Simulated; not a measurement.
Input file:

```yaml
crystal:
  lattice:
    - [-1.8933127026, 1.8933127026, 5.5264392492]
    - [1.8933127026, -1.8933127026, 5.5264392492]
    - [1.8933127026, 1.8933127026, -5.5264392492]
  atoms:
    - { symbol: Hg, position: [0.1164726775, 0.1164726775, 0.0] }
    - { symbol: Hg, position: [0.8835273225, 0.8835273225, 0.0] }
    - { symbol: F, position: [0.3133525247, 0.3133525247, 0.0] }
    - { symbol: F, position: [0.6866474753, 0.6866474753, 0.0] }
basis:
  ecutwfc: 420
kpoints:
  mp_grid: { grid: [10, 10, 10] }
hamiltonian:
  xc: pbe
  dispersion: d3bj
scf:
  occupations: { method: gaussian, width: 0.02 }
output:
  forces: true
  stress: true
  eigenvalues: true
relax:
  adjacent_minimum: "off"
  f_tol: 0.01
  max_steps: 30
  cell: { stress_tol: 0.1, fix: [volume] }
```

Run as
```bash
dft run input.yaml --threads 1 --pin off --max-ram 2560MiB --backend cpu --events-out ev --progress --plain --runs-dir out
```

Theory: DFT PBE+D3(BJ), scalar-relativistic, plane waves, PAW.

Part of what the program printed, abridged (iterations and final results):

```
SCF iter   1: F=—  HF=-29243.656943 eV  |F-HF|=—  |Δ(HF+E_count)|=         —  Δρ=3.15e-3  dr2=5.64e-3  ethr=1.77e-3  ⟨swp⟩=6.1  Hψ=13248  notcnv=0
SCF iter   2: F=—  HF=-29243.658717 eV  |F-HF|=—  |Δ(HF+E_count)|=   1.77e-3  Δρ=1.28e-3  dr2=1.01e-3  ethr=1.05e-5  ⟨swp⟩=2.3  Hψ=6569  notcnv=0  defer=147
SCF iter   3: F=—  HF=-29243.658659 eV  |F-HF|=—  |Δ(HF+E_count)|=   5.84e-5  Δρ=4.73e-4  dr2=2.35e-4  ethr=1.88e-6  ⟨swp⟩=2.1  Hψ=4915  notcnv=0  defer=147
SCF iter   4: F=—  HF=-29243.658649 eV  |F-HF|=—  |Δ(HF+E_count)|=   9.58e-6  Δρ=1.82e-4  dr2=2.94e-5  ethr=4.35e-7  ⟨swp⟩=2.1  Hψ=4734  notcnv=0  defer=147
SCF iter   5: F=—  HF=-29243.658637 eV  |F-HF|=—  |Δ(HF+E_count)|=   1.28e-5  Δρ=8.36e-5  dr2=4.31e-6  ethr=5.44e-8  ⟨swp⟩=2.0  Hψ=5157  notcnv=0  defer=147
SCF iter   6: F=—  HF=-29243.658637 eV  |F-HF|=—  |Δ(HF+E_count)|=   1.78e-7  Δρ=2.01e-5  dr2=3.76e-7  ethr=7.98e-9  ⟨swp⟩=2.0  Hψ=3927  notcnv=0  defer=147
SCF iter   7: F=-29243.658637 eV  HF=-29243.658637 eV  |F-HF|=3.62e-8  |Δ(HF+E_count)|=   3.88e-7  Δρ=4.56e-6  dr2=2.14e-8  ethr=1.85e-10  ⟨swp⟩=8.4  Hψ=13648  notcnv=0
SCF 1 converged in 7 iterations: F = -29243.658637 eV  dr2 = 2.14e-8
relax step   1: F+E_penalty+E_count = -29243.65863714 eV  Δ(F+E_penalty+E_count) = +0.000e0 eV  max|allowed force component| = 1.333e-1 eV/Å  Δτ_max = 0.0000 Å  P = -1.710 GPa  Ω = 79.241 Å³  fix = [volume]  reactions: volume -1.710 GPa (7 SCF iters, dr2 threshold 1.00e-7 eV, accepted)
Initial density: handed on by an earlier stage of this run
Initial wavefunctions: those handed on with the density
SCF iter   1: F=—  HF=-29243.663575 eV  |F-HF|=—  |Δ(HF+E_count)|=         —  Δρ=1.19e-3  dr2=5.13e-4  ethr=9.02e-7  ⟨swp⟩=2.4  Hψ=18564  notcnv=0
SCF iter   2: F=—  HF=-29243.663479 eV  |F-HF|=—  |Δ(HF+E_count)|=   9.58e-5  Δρ=6.19e-4  dr2=1.28e-4  ethr=9.02e-7  ⟨swp⟩=2.3  Hψ=5330  notcnv=0
SCF iter   3: F=—  HF=-29243.663443 eV  |F-HF|=—  |Δ(HF+E_count)|=   3.60e-5  Δρ=2.51e-4  dr2=3.22e-5  ethr=2.38e-7  ⟨swp⟩=2.0  Hψ=5102  notcnv=0
SCF iter   4: F=—  HF=-29243.663437 eV  |F-HF|=—  |Δ(HF+E_count)|=   6.34e-6  Δρ=4.60e-5  dr2=2.41e-6  ethr=5.97e-8  ⟨swp⟩=2.0  Hψ=5298  notcnv=0
SCF iter   5: F=-29243.663437 eV  HF=-29243.663437 eV  |F-HF|=1.58e-7  |Δ(HF+E_count)|=   4.41e-7  Δρ=1.35e-5  dr2=3.03e-7  ethr=7.41e-10  ⟨swp⟩=2.8  Hψ=11901  notcnv=0
SCF 2 converged in 5 iterations: F = -29243.663437 eV  dr2 = 3.03e-7
relax step   2: F+E_penalty+E_count = -29243.66343710 eV  Δ(F+E_penalty+E_count) = -4.800e-3 eV  max|allowed force component| = 2.102e-1 eV/Å  Δτ_max = 0.0045 Å  P = -1.058 GPa  Ω = 79.241 Å³  energy of the carried Pulay correction = +5.716e-17 eV  fix = [volume]  reactions: volume -1.058 GPa (5 SCF iters, dr2 threshold 4.00e-7 eV, accepted)
Basis set: ecut = 420 eV, 1583 PW (Γ), FFT grids on a1+a3, a2+a3, a3, exchange–correlation on 54×54×90 points (8 copies of the dense FFT grid, shifted against one another)
SCF iter   1: F=—  HF=-29243.664967 eV  |F-HF|=—  |Δ(HF+E_count)|=         —  Δρ=2.60e-3  dr2=2.01e-3  ethr=4.53e-6  ⟨swp⟩=2.5  Hψ=15845  notcnv=0
SCF iter   2: F=—  HF=-29243.664377 eV  |F-HF|=—  |Δ(HF+E_count)|=   5.90e-4  Δρ=1.26e-3  dr2=4.72e-4  ethr=3.72e-6  ⟨swp⟩=2.0  Hψ=5304  notcnv=0
SCF iter   3: F=—  HF=-29243.664243 eV  |F-HF|=—  |Δ(HF+E_count)|=   1.34e-4  Δρ=2.88e-4  dr2=3.78e-5  ethr=8.74e-7  ⟨swp⟩=2.0  Hψ=5077  notcnv=0
SCF iter   4: F=—  HF=-29243.664203 eV  |F-HF|=—  |Δ(HF+E_count)|=   4.01e-5  Δρ=1.19e-4  dr2=1.11e-5  ethr=7.00e-8  ⟨swp⟩=2.0  Hψ=5304  notcnv=0
SCF iter   5: F=—  HF=-29243.664201 eV  |F-HF|=—  |Δ(HF+E_count)|=   1.14e-6  Δρ=4.05e-5  dr2=1.75e-6  ethr=2.05e-8  ⟨swp⟩=1.9  Hψ=3757  notcnv=0
SCF iter   6: F=-29243.664202 eV  HF=-29243.664202 eV  |F-HF|=1.12e-8  |Δ(HF+E_count)|=   1.54e-7  Δρ=1.01e-5  dr2=1.15e-7  ethr=7.41e-10  ⟨swp⟩=5.0  Hψ=13136  notcnv=0
SCF 3 converged in 6 iterations: F = -29243.664202 eV  dr2 = 1.15e-7
relax step   3: F+E_penalty+E_count = -29243.66420154 eV  Δ(F+E_penalty+E_count) = -7.644e-4 eV  max|allowed force component| = 1.615e-1 eV/Å  Δτ_max = 0.0106 Å  P = -0.548 GPa  Ω = 79.241 Å³  energy of the carried Pulay correction = +1.143e-16 eV  fix = [volume]  reactions: volume -0.548 GPa (6 SCF iters, dr2 threshold 4.00e-7 eV, accepted)
SCF iter   1: F=—  HF=-29243.665519 eV  |F-HF|=—  |Δ(HF+E_count)|=         —  Δρ=1.14e-3  dr2=3.85e-4  ethr=9.21e-7  ⟨swp⟩=2.0  Hψ=15647  notcnv=0
SCF iter   2: F=—  HF=-29243.665386 eV  |F-HF|=—  |Δ(HF+E_count)|=   1.33e-4  Δρ=5.50e-4  dr2=8.94e-5  ethr=7.12e-7  ⟨swp⟩=2.0  Hψ=5304  notcnv=0
SCF iter   3: F=—  HF=-29243.665359 eV  |F-HF|=—  |Δ(HF+E_count)|=   2.69e-5  Δρ=1.45e-4  dr2=9.15e-6  ethr=1.66e-7  ⟨swp⟩=2.0  Hψ=5065  notcnv=0
SCF iter   4: F=—  HF=-29243.665358 eV  |F-HF|=—  |Δ(HF+E_count)|=   1.51e-6  Δρ=4.70e-5  dr2=1.94e-6  ethr=1.69e-8  ⟨swp⟩=2.0  Hψ=5301  notcnv=0
SCF iter   5: F=-29243.665357 eV  HF=-29243.665357 eV  |F-HF|=4.23e-8  |Δ(HF+E_count)|=   1.65e-7  Δρ=1.41e-5  dr2=2.48e-7  ethr=7.41e-10  ⟨swp⟩=2.6  Hψ=11702  notcnv=0
SCF 4 converged in 5 iterations: F = -29243.665357 eV  dr2 = 2.48e-7
relax step   4: F+E_penalty+E_count = -29243.66535732 eV  Δ(F+E_penalty+E_count) = -1.156e-3 eV  max|allowed force component| = 3.463e-3 eV/Å  Δτ_max = 0.0047 Å  P = -0.804 GPa  Ω = 79.241 Å³  energy of the carried Pulay correction = +5.716e-17 eV  fix = [volume]  reactions: volume -0.804 GPa (5 SCF iters, dr2 threshold 4.00e-7 eV, accepted)
Initial wavefunctions: pseudopotential atomic-orbital guess (no wavefunctions were taken with the density)
SCF iter   1: F=—  HF=-29243.665612 eV  |F-HF|=—  |Δ(HF+E_count)|=         —  Δρ=9.23e-5  dr2=8.73e-7  ethr=3.20e-7  ⟨swp⟩=3.0  Hψ=21943  notcnv=0
SCF iter   2: F=—  HF=-29243.665645 eV  |F-HF|=—  |Δ(HF+E_count)|=   3.32e-5  Δρ=4.66e-5  dr2=2.52e-7  ethr=1.62e-9  ⟨swp⟩=2.0  Hψ=5293  notcnv=0
SCF iter   3: F=—  HF=-29243.665664 eV  |F-HF|=—  |Δ(HF+E_count)|=   1.84e-5  Δρ=1.45e-5  dr2=8.77e-8  ethr=4.66e-10  ⟨swp⟩=2.0  Hψ=5301  notcnv=0
SCF iter   4: F=—  HF=-29243.665664 eV  |F-HF|=—  |Δ(HF+E_count)|=   4.55e-7  Δρ=2.46e-6  dr2=6.52e-9  ethr=1.62e-10  ⟨swp⟩=2.0  Hψ=5251  notcnv=0
SCF iter   5: F=—  HF=-29243.665664 eV  |F-HF|=—  |Δ(HF+E_count)|=   2.77e-8  Δρ=9.32e-7  dr2=6.59e-10  ethr=1.21e-11  ⟨swp⟩=2.0  Hψ=4929  notcnv=0
SCF iter   6: F=-29243.665664 eV  HF=-29243.665664 eV  |F-HF|=5.46e-11  |Δ(HF+E_count)|=   3.15e-9  Δρ=2.20e-7  dr2=2.72e-11  ethr=1.00e-12  ⟨swp⟩=4.0  Hψ=11017  notcnv=0
SCF 5 converged in 6 iterations: F = -29243.665664 eV  dr2 = 2.72e-11
SCF converged after 6 iterations
Free energy (F): -29243.665664 eV
Harris-Foulkes:  -29243.665664 eV  (|F-HF|=5.46e-11)
Internal energy: -29243.665664 eV  (E = F + TS)
E sigma→0 (E₀):  -29243.665664 eV
Fermi energy:    7.529498 eV
--- Per-component energies (eV) ---
  E_band       = -1023.742437
  E_kinetic    = 1616.874860
  E_local      = -7230.001688  (includes V_loc(G=0)·N_el)
  E_nonlocal   = 294.595095
  E_hartree    = 3017.886009
  E_xc         = -598.091252
  E_vxc        = -725.793953  (∫ρ·V_xc dr)
  E_paw        = -20290.157333  (= ΣΔE_a)
  E_vpaw       = -1015.194228  (= ΣTr[D̂ρ^β])
  E_aug_tail   = 0.005660  (compensation charges beyond the density's cutoff)
  E_ewald      = -6053.997900
  E_disp       = -0.779115  (pairwise vdW)
  E_smearing   =  0.000000  (= −TS)
--- Forces (eV/Å), atoms counted from 1 ---
  atom   1  Hg     0.00000000     0.00000000     0.00254452
  atom   2  Hg     0.00000000     0.00000000    -0.00254452
  atom   3  F      0.00000000     0.00000000    -0.00381241
  atom   4  F      0.00000000     0.00000000     0.00381241
--- Stress (GPa, compression-positive) ---
       -0.750322       0.000000       0.000000
        0.000000      -0.750322       0.000000
        0.000000       0.000000      -0.886572
  P = ⅓ Tr σ = -0.7957 GPa (-7.957 kbar)
--- Band table (eV; the first three rows and the last of 102) ---
  k-point 0: bands = ["-105.7666", "-105.7582", "-54.4167", "-54.2508", "-54.1927", "-54.1927", "-54.1782", "-54.1782", "-14.4197", "-14.1138", "0.3070", "1.8475", "1.8475", "2.1159", "2.2785", "2.2904", "2.2904", "2.5169", "2.5336", "2.7441", "3.5205", "3.6169", "4.5113", "4.8005", "4.8005", "4.8875", "4.8875", "10.6296", "13.1255", "16.0132", "16.0132", "18.8978", "19.2501"]
  k-point 1: bands = ["-105.7666", "-105.7582", "-54.4166", "-54.2508", "-54.1929", "-54.1928", "-54.1783", "-54.1783", "-14.4014", "-14.1237", "0.3234", "1.7858", "1.8273", "2.1574", "2.1632", "2.2631", "2.4128", "2.4406", "2.4938", "2.7679", "3.5499", "3.5685", "4.3436", "4.7922", "4.8897", "4.9587", "5.3534", "10.7174", "13.2701", "15.1854", "15.2554", "17.5790", "18.3945"]
  k-point 2: bands = ["-105.7666", "-105.7582", "-54.4164", "-54.2509", "-54.1933", "-54.1932", "-54.1787", "-54.1785", "-14.3539", "-14.1508", "0.3619", "1.6007", "1.7889", "2.0396", "2.2533", "2.2826", "2.3037", "2.4138", "2.5416", "2.8300", "3.5179", "3.6190", "4.4389", "4.7591", "4.8818", "5.2951", "5.8945", "10.9469", "13.2906", "13.8829", "14.6297", "16.3869", "16.8553"]
  k-point 101: bands = ["-105.7666", "-105.7582", "-54.4158", "-54.2517", "-54.1930", "-54.1930", "-54.1779", "-54.1779", "-14.4100", "-14.1196", "0.4832", "1.4830", "1.4830", "1.6419", "2.0305", "2.3685", "2.5702", "2.6886", "2.8823", "2.9841", "2.9841", "4.3941", "4.3941", "4.6583", "4.9033", "4.9033", "5.8887", "8.4702", "15.3987", "16.2297", "16.2297", "18.4235", "18.7963"]
--- Relaxed structure (4 steps of the walk, 4 accepted, 1 SCFs on fresh bases) ---
  F+E_penalty+E_count = -29243.66566407 eV   max|allowed force component| = 3.812e-3 eV/Å   (the final SCF, on the basis selected at the relaxed cell)
  cell:  # Å, volume = 79.2410 Å³
    - [-1.90361235, 1.90361235, 5.46679849]
    - [1.90361235, -1.90361235, 5.46679849]
    - [1.90361235, 1.90361235, -5.46679849]
  atoms:
    - { symbol: Hg, position: [0.11682670, 0.11682670, 0.0] }
    - { symbol: Hg, position: [0.88317329, 0.88317329, 0.0] }
    - { symbol: F, position: [0.31329123, 0.31329123, 0.0] }
    - { symbol: F, position: [0.68670876, 0.68670876, 0.0] }
```

The relaxation met its thresholds.

It took 66 s on 1 thread of Arm Neoverse V1, with other jobs on the host, peak memory 0.47 GiB.

Spin–orbit coupling is left out, which can shift energies with elements as heavy as these.